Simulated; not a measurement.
Orbital character of the bands of ScF3

```yaml
crystal:
  lattice:
    - [4.01245, 0.00000, 0.00000]
    - [0.00000, 4.01245, 0.00000]
    - [0.00000, 0.00000, 4.01245]
  atoms:
    - { symbol: Sc, position: [0.00000, 0.00000, 0.00000] }
    - { symbol: F, position: [0.50000, 0.00000, 0.00000] }
    - { symbol: F, position: [0.00000, 0.50000, 0.00000] }
    - { symbol: F, position: [0.00000, 0.00000, 0.50000] }
```

Atom numbers follow the list: Sc1, F2, F3, F4.

Structure: COD 4127282, as refined from experiment and not relaxed.

The calculation used DFT, PBE, all-electron LAPW, scalar-relativistic.

Numerical set-up: a Γ-centred 8×8×8 k mesh, Fermi–Dirac smearing of 0.01 eV, basis error target 1 meV/atom, no spin polarisation.

Weights are projections on a minimal set of Löwdin-orthogonalised atomic shells, summed over atoms of an element; the rest lies outside that basis, and weights on diffuse cation s shells are inflated where empty shells are missing from it. Energies are in eV from the valence-band top.

Points: R (0.500, 0.500, 0.500), Γ (0.000, 0.000, 0.000).

```json
{"state": "R, -3.06 eV", "character": "?"}
{"state": "R, -2.98 eV (×2)", "character": "?"}
{"state": "R, -2.22 eV (×3)", "character": "F 2p 83 %, Sc 3d 17 %"}
{"state": "R, 0.00 eV (×3)", "character": "F 2p 100 %"}
{"state": "Γ, -1.71 eV (×3)", "character": "?"}
{"state": "Γ, -0.57 eV (×3)", "character": "F 2p 100 %"}
{"state": "Γ, -0.53 eV (×3)", "character": "?"}
```

(1) Fill in "character" for the row "Γ, -1.71 eV (×3)".

(2) Fill in "character" for the row "R, -3.06 eV".

(3) Fill in "character" for the row "Γ, -0.53 eV (×3)".

(4) Fill in "character" for the row "R, -2.98 eV (×2)".

Results:

(1) F 2p 97 %.

(2) F 2p 90 %, Sc 4s 9 %.

(3) F 2p 99 %.

(4) F 2p 77 %, Sc 3d 23 %.

The run behind this (4 atoms in its input) took 34 s of wall time on one thread (processor not recorded). The program was a development build.
